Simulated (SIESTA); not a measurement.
TaRu:

```
Ta Ru
1.0
     1.65412   -2.34161    0.00000
     1.65412    2.34161    0.00000
     0.00000    0.00000    4.16242
Ta Ru
1 1
Direct
  0.50000 0.50000 0.50000
  0.00000 0.00000 0.00000
```

The cell comes from a database or a generator and needn't be the stable form of this composition.

```yaml
Program: SIESTA 5.4.2
Task: relaxation of cell and atoms
Functional: PBEsol
Potentials_or_basis: PseudoDojo 0.4 standard (PBEsol files)
Basis: DZP (energy shift 0.003 Ry; two zetas on semicore shells)
Grid_cutoff: 800 Ry
Energy_shift: 0.003 Ry
k_mesh: 8 × 8 × 5
Occupations: fermi-dirac, width 0.05 eV
Spin: no spin polarisation
```

At the start: pressure -6.8 GPa; volume 16.12 Å³/atom.

Question: Where does the relaxation end?

Answer: Over 34 steps the energy falls by 182.4 meV/atom and the volume is 15.63 Å³/atom (-3.1 %); space group P4/mmm (No. 123, to 0.05 Å).

Step by step:
| step | energy change (eV) | largest force (eV/Å) | pressure (GPa) | volume (Å³) |
| --- | --- | --- | --- | --- |
| 1 | 0.0000 | 0.0000 | -6.77 | 32.24 |
| 2 | -0.0208 | 0.0000 | 1.76 | 31.17 |
| 3 | -0.0213 | 0.0000 | 0.32 | 31.34 |
| 4 | -0.0249 | 0.0000 | 0.17 | 31.31 |
| 5 | -0.0250 | 0.0000 | 0.16 | 31.32 |
| 6 | -0.0322 | 0.0000 | -0.27 | 31.38 |
| 7 | -0.0425 | 0.0000 | -0.83 | 31.48 |
| 8 | -0.0491 | 0.0000 | -1.28 | 31.56 |
| 9 | -0.0613 | 0.0000 | -1.62 | 31.63 |
| 10 | -0.0836 | 0.0000 | -1.95 | 31.68 |
| 11 | -0.1134 | 0.0000 | -2.24 | 31.71 |
| 12 | -0.1498 | 0.0000 | -2.40 | 31.73 |
| 13 | -0.1891 | 0.0000 | -2.59 | 31.73 |
| 14 | -0.2293 | 0.0000 | -2.53 | 31.71 |
| 15 | -0.2657 | 0.0000 | -2.45 | 31.67 |
| 16 | -0.2931 | 0.0000 | -2.30 | 31.62 |
| 17 | -0.3221 | 0.0000 | -2.02 | 31.56 |
| 18 | -0.3436 | 0.0000 | -1.63 | 31.47 |
| 19 | -0.3528 | 0.0000 | -1.02 | 31.38 |
| 20 | -0.3479 | 0.0000 | -0.21 | 31.26 |
| 21 | -0.3519 | 0.0000 | -0.79 | 31.33 |
| 22 | -0.3491 | 0.0000 | 1.09 | 31.11 |
| 23 | -0.3527 | 0.0000 | 0.04 | 31.23 |
| 24 | -0.3618 | 0.0000 | -0.26 | 31.28 |
| 25 | -0.3647 | 0.0001 | -0.87 | 31.35 |
| 26 | -0.3648 | 0.0000 | -0.74 | 31.33 |
| 27 | -0.3289 | 0.0010 | 10.93 | 30.13 |
| 28 | -0.3651 | 0.0000 | -0.01 | 31.24 |
| 29 | -0.3650 | 0.0002 | 0.13 | 31.23 |
| 30 | -0.3648 | 0.0005 | 0.34 | 31.21 |
| 31 | -0.3649 | 0.0003 | 0.26 | 31.22 |
| 32 | -0.3645 | 0.0020 | -0.60 | 31.32 |
| 33 | -0.3649 | 0.0003 | 0.01 | 31.25 |
| 34 | -0.3649 | 0.0027 | -0.04 | 31.25 |

Final structure:
```
Ta Ru
1.0
     2.13936   -2.14145    0.00000
     2.13936    2.14145    0.00000
     0.00000    0.00000    3.41072
Ta Ru
1 1
Direct
  0.50001 0.49998 0.50004
  0.99999 0.00002 0.99997
```

Caveat: short orbitals over semicore shells can move pressures by several GPa; the basis of atomic orbitals isn't converged, which shifts pressures, moduli and gaps.

The PBEsol cell relaxation behind this (2 atoms in its input) took 24 min of wall time on one thread of Intel Xeon 6975P-C (Granite Rapids). The command was `siesta TaRu.fdf > TaRu.out 2>&1`. The host was shared, so the time is rough.
